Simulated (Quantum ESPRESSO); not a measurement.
Runs of Quantum ESPRESSO 7.5 on TaSe2. Symmetry: P-3m1, No. 164, trigonal system. The conventional cell has a = 3.510 Å, b = 3.510 Å, c = 6.600 Å, α = 90.00°, β = 90.00°, γ = 120.00°. Ta (site symmetry -3m) is surrounded by 6 Se at 2.60 Å. Around Se (site symmetry 3m) lie 3 Ta at 2.60 Å. The cell is a database's computed one.

| task | level | potentials or basis | form of the LDA correlation | gap on the mesh (eV) | pressure (GPa) | V0 of scaled cells (Å³/atom) | B0 (GPa) | largest force (eV/Å) |
| --- | --- | --- | --- | --- | --- | --- | --- | --- |
| band structure | PBEsol | GBRV 1.5 PBEsol | - | none | -2.6 | - | - | 0.03 |
| single point | PBEsol | GBRV 1.5 PBEsol | - | none | -2.6 | - | - | 0.03 |
| equation of state | LDA | GBRV 1.5 LDA | PZ81 | - | - | (a) | 114 | - |
| equation of state | PBEsol | GBRV 1.5 PBEsol | - | - | - | 22.88 | 108 | - |

Alike in all rows: no spin polarisation; cell as given; k mesh 9 × 9 × 4; cutoff (eV) 762; smearing fermi-dirac 0.05 eV.

Task: Fill in the values left out.

Result: (a) 22.38.

Caveats: this functional lacks dispersion, which binds the layers, so the pressure and a relaxed spacing across them are unreliable (some runs); the cell was scaled at fixed shape and fractional positions, which overstates the stiffness of a crystal with free parameters, most of all of layers and chains (some runs); spin-orbit coupling is left out, which moves the levels of the heavy elements (some runs).

A k mesh can miss the band edges, and the runs leave out spin-orbit coupling on Se, Ta.

A gap of «none» marks a metal or a gap under the smearing width.

Wall-clock times with 3 atoms in the input: PBEsol single point, 52 s; PBEsol band structure, 96 s; LDA equation of state, 4.4 min; PBEsol equation of state, 4.6 min. They ran on 2 MPI ranks of Intel Xeon Platinum 8488C (Sapphire Rapids). Launch command of the longest: `OMP_NUM_THREADS=1 mpirun -n 2 pw.x -nk 2 -in pw.in > pw.out`. This isn't a like-for-like benchmark. The hosts were shared, so the times are rough.
